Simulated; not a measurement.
Runs of the program on Bi2Pd (Urvantsevite). The structure is tetragonal, space group I4/mmm (No. 139). The conventional cell has a = 3.362 Å, b = 3.362 Å, c = 12.983 Å, α = 90.00°, β = 90.00°, γ = 90.00°. Around Bi (site symmetry 4mm) lie 4 Pd at 2.97 Å and 4 Bi at 3.36 Å. Around Pd (site symmetry 4/mmm) lie 8 Bi at 2.97 Å and 4 Pd at 3.36 Å.

```tsv
task	level	cell	k mesh	points for each segment of the path	atoms under strain	gap on the mesh (eV)	pressure (GPa)	largest force (eV/Å)
relaxation of cell and atoms	LDA	relaxed	11 × 11 × 11	-	-	-	0.0	-
phonons	PBEsol	as given	8 × 8 × 8	-	-	none	-	-
band structure	LDA	as given	11 × 11 × 11	14	-	none	(a)	0.28
elastic constants	PBEsol	as given	8 × 8 × 8	-	clamped	none	-1.1	0.19
```

Alike in all rows: potentials or basis built-in PAW; no spin polarisation; cutoff (eV) 420; smearing fermi-dirac 0.05 eV.

Problem. Fill in the values left out.

Solution. (a) -3.6.

Caveats: spin-orbit coupling is left out, which moves the levels of the heavy elements; the PAW data sets come from PBE, with cores solved anew for the run's functional, which leaves a small shift of forces and pressure; the plane-wave basis is chosen anew once the cell has moved, so the energies of steps on either side of that aren't comparable (some runs); elastic constants of metals need much finer meshes, so these are rough (some runs).

A k mesh can miss the band edges, and the runs leave out spin-orbit coupling on Bi, Pd.

A gap of «none» marks a metal or a gap under the smearing width.

Runs at the PBE level aren't shown here.

Wall times: LDA band structure (3 atoms), 7.7 s; LDA cell relaxation (3 atoms), 24 s; PBEsol elastic-constant run (3 atoms), 45 s; PBEsol phonon run, 67 s. They ran on 2 threads of Intel Xeon Platinum 8375C (Ice Lake) or Intel Xeon Platinum 8488C (Sapphire Rapids). The times give a sense of scale, and aren't a controlled comparison. The hosts were shared, so the times are rough. The program was a development build.
